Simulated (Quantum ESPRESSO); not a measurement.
Runs of Quantum ESPRESSO 7.5 on AgI (Iodargyrite). The structure is hexagonal, space group P6_3mc (No. 186). Conventional cell: a = 4.590 Å, b = 4.590 Å, c = 7.520 Å, α = 90.00°, β = 90.00°, γ = 120.00°. I (site symmetry 3m) is surrounded by 4 Ag at 2.78 to 2.82 Å. Around Ag (site symmetry 3m) lie 4 I at 2.78 to 2.82 Å. 

| U | gap on the mesh (eV) | pressure (GPa) | largest force (eV/Å) |
| --- | --- | --- | --- |
| Ag d U = 4 eV | 1.57 | 0.0 | 0.09 |
| Ag d U = 1 eV | (a) | (c) | 0.09 |
| Ag d U = 2 eV | 1.43 | -0.3 | 0.09 |
| Ag d U = 8 eV | (b) | 0.5 | 0.09 |
| Ag d U = 3 eV | 1.51 | -0.1 | 0.09 |

Alike in all rows: task single point; level PBEsol+U; potentials or basis SSSP 1.3 efficiency PBE; no spin polarisation; cell as given; k mesh 7 × 7 × 4; cutoff (eV) 816; smearing fermi-dirac 0.05 eV.

**Question.** Estimate the missing entries.

**Answer.** (a) 1.34; (b) 1.77; (c) -0.4.

Caveats: the potentials were made for another functional, which shifts forces and pressure; spin-orbit coupling is left out, which moves the levels of the heavy elements.

A k mesh can miss the band edges, and the runs leave out spin-orbit coupling on Ag, I.

Cost: 5 timed runs behind this (PBEsol+U single point; inputs of 4 atoms) took 3.1 to 3.6 min of wall time each (median 3.2 min), on 2 MPI ranks of Intel Xeon at 2.5 GHz (Skylake/Cascade Lake). Launch command: `OMP_NUM_THREADS=1 mpirun -n 2 pw.x -nk 2 -in pw.in > pw.out`. The hosts were shared with other jobs.
